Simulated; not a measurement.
Task: a band structure of Li2H2Pd, space group I4/mmm, with the program's Python interface. Give the script and its output. Level of theory: PBE, PAW, the default cutoff (420 eV here), 12×12×12 k-points, Fermi-Dirac smearing of 0.15 eV.

The script reads `li2h2pd.xyz`:
```text
5
Lattice="-1.53942953 1.53942953 5.11877305 1.53942953 -1.53942953 5.11877305 1.53942953 1.53942953 -5.11877305" Properties=species:S:1:pos:R:3 pbc="T T T"
Li   -0.00000000    0.00000000    6.60496325
Li    0.00000000   -0.00000000    3.63258285
H    -0.00000000    0.00000000    8.56535842
H     0.00000000   -0.00000000    1.67218768
Pd    0.00000000    0.00000000    0.00000000
```

The script, `li2h2pd_bands.py`:
```python
"""Band structure of Li2H2Pd."""

import dft as az
import numpy as np


def main() -> None:
    crystal = az.Crystal.from_extxyz("li2h2pd.xyz")

    # high-symmetry points in fractions of the reciprocal vectors
    path = [
        ("G", (0.0, 0.0, 0.0)),
        ("X", (0.0, 0.0, 0.5)),
        ("P", (0.25, 0.25, 0.25)),
        ("N", (0.0, 0.5, 0.0)),
    ]
    calculation = (
        crystal.calculation()
        .occupations(az.OccupationsMethod.FERMI_DIRAC, width=0.15)
        .pseudopotentials("paw")
        .kpoints(12, 12, 12)
        .functional("PBE")
        .scf(tolerance=1e-08)
        .band_structure([point for _, point in path], intervals=10)
        .electric_field_gradient()
    )
    def show(event):
        row = event["data"]
        if event["event"] == "scf_iter" and row.get("free_energy_ev") is not None:
            print(f"  iteration {row['iter']:3d}  F = {row['free_energy_ev']:.6f} eV  residual {row['dr2_ev']:.2e}")


    done = calculation.session().plan().execute(on_event=show)
    rep = done.report

    print(f"free energy      {rep['free_energy_ev']:.5f} eV")
    print(f"per atom         {rep['free_energy_ev'] / len(done.lattice.sites):.5f} eV")
    print(f"SCF iterations   {rep['n_iterations']}  (converged: {rep['converged']})")

    terms = rep["components"]
    print({name: round(terms[name], 3) for name in ("e_kinetic", "e_hartree", "e_xc", "e_local", "e_nonlocal")})

    for row in rep["efg"]:
        print({k: round(v, 4) if isinstance(v, float) else v for k, v in row.items() if not isinstance(v, (list, dict))})

    bands = done.band_structure()
    fermi = bands.fermi_energy_ev
    for spin, channel in enumerate(bands.channels):
        print("channel", spin, "- levels within 6 eV of the Fermi level")
        for i, (label, _) in enumerate(path):
            levels = channel.eigenvalues_ev[i * 10] - fermi
            print(f"  {label:3s}", " ".join(f"{e:7.3f}" for e in levels if abs(e) < 6))


if __name__ == "__main__":
    main()
```

```console
$ python li2h2pd_bands.py
DeckWarning: basis.ecutwfc = 420 eV, auto-derived from the records' recommended cutoffs: set by Li (normal level)
DeckWarning: Pd: output.efg is read without spin–orbit coupling, which moves field gradients at and beside such atoms by some per cent and up to a factor of two; PAW files take it under magnetization.noncollinear and magnetization.spin_orbit
  iteration   7  F = -7416.155900 eV  residual 9.81e-09
free energy      -7416.15590 eV
per atom         -1483.23118 eV
SCF iterations   7  (converged: True)
{'e_kinetic': 587.927, 'e_hartree': 1390.799, 'e_xc': -209.763, 'e_local': -3402.0, 'e_nonlocal': 152.769}
{'site': 1, 'element': 'Li', 'v_zz_1e21_v_m2': 0.0235, 'eta': 0.0, 'by_run_symmetry': 'allowed', 'electrostatic_potential_v': -169.1924}
{'site': 2, 'element': 'Li', 'v_zz_1e21_v_m2': 0.0235, 'eta': 0.0, 'by_run_symmetry': 'allowed', 'electrostatic_potential_v': -169.1924}
{'site': 3, 'element': 'H', 'v_zz_1e21_v_m2': 0.983, 'eta': 0.0, 'by_run_symmetry': 'allowed', 'electrostatic_potential_v': -41.9464}
{'site': 4, 'element': 'H', 'v_zz_1e21_v_m2': 0.983, 'eta': 0.0, 'by_run_symmetry': 'allowed', 'electrostatic_potential_v': -41.9464}
{'site': 5, 'element': 'Pd', 'v_zz_1e21_v_m2': -10.1009, 'eta': 0.0, 'by_run_symmetry': 'allowed', 'electrostatic_potential_v': -7242.0383}
channel 0 - levels within 6 eV of the Fermi level
  G    -4.750  -3.785  -3.655  -2.533  -2.533  -1.673   0.131
  X    -3.963  -3.758  -3.578  -2.901  -1.019   0.402   0.924   1.877   3.420
  P    -3.965  -3.673  -3.673  -2.900  -1.019   0.925   0.947   0.947   4.973   4.973
  N    -4.607  -3.755  -3.682  -2.454  -2.350  -0.497  -0.312   3.557   5.492
```
(Warnings from the package without file and line.)

What to keep in mind:
- Absolute energies stand on the zero of these potentials, so only differences at equal settings mean something.
- The energy terms are those on the plane-wave grid, with the one-centre PAW part apart; the terms shown are only some of the summands, so they needn't add up to F.
- This cell is a computed structure, which may not be the phase found in nature.
- Levels are Kohn-Sham eigenvalues on this mesh, without spin-orbit coupling.
- Cost: about 6 core-seconds.

(Lines on the test bed's own set-up are left out of the output.)
